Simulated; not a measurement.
Space group Pm-3m (No. 221). a = 3.885 Å, b = 3.885 Å, c = 3.885 Å, α = 90.00°, β = 90.00°, γ = 90.00°
```json
{"atom": "Cu", "site": "3d", "symmetry": "4/mm.m", "x": "0.5000", "y": "0.0000", "z": "0.0000"}
{"atom": "Pd", "site": "1b", "symmetry": "m-3m", "x": "0.5000", "y": "0.5000", "z": "0.5000"}
{"atom": "N", "site": "1a", "symmetry": "m-3m", "x": "0.0000", "y": "0.0000", "z": "0.0000"}
```

Equation of state of this Cu3PdN structure (not necessarily the ground state), with shape and atoms relaxed at each volume where symmetry leaves them free. Method: DFT PBE, scalar-relativistic, plane waves, PAW.

Settings: cutoff 420 eV, Γ-centred mesh 10×10×10 on the computed 5-atom cell, Gaussian smearing of 0.10 eV; no spin polarisation.

```csv
V (Å³/atom),E − E(largest V) (meV/atom),P (GPa),gap on mesh (eV)
10.319,61.28,28.61,0.05
10.670,8.96,19.35,0.06
11.022,-24.78,11.66,0.00
11.374,-43.12,5.29,0.00
11.726,-48.77,0.01,0.00
12.078,-43.80,-4.42,0.00
12.429,-29.89,-8.12,0.00
12.898,0.00,-12.12,0.00
```

**Question.** Fit a third-order Birch–Murnaghan equation to E(V).

**Answer.** V0 = 11.72 Å³/atom, B0 = 161 GPa, B0' = 5.1.

Cost: 8 runs of about 1.8 core-minutes in all, on Arm Neoverse V1 (shared hosts).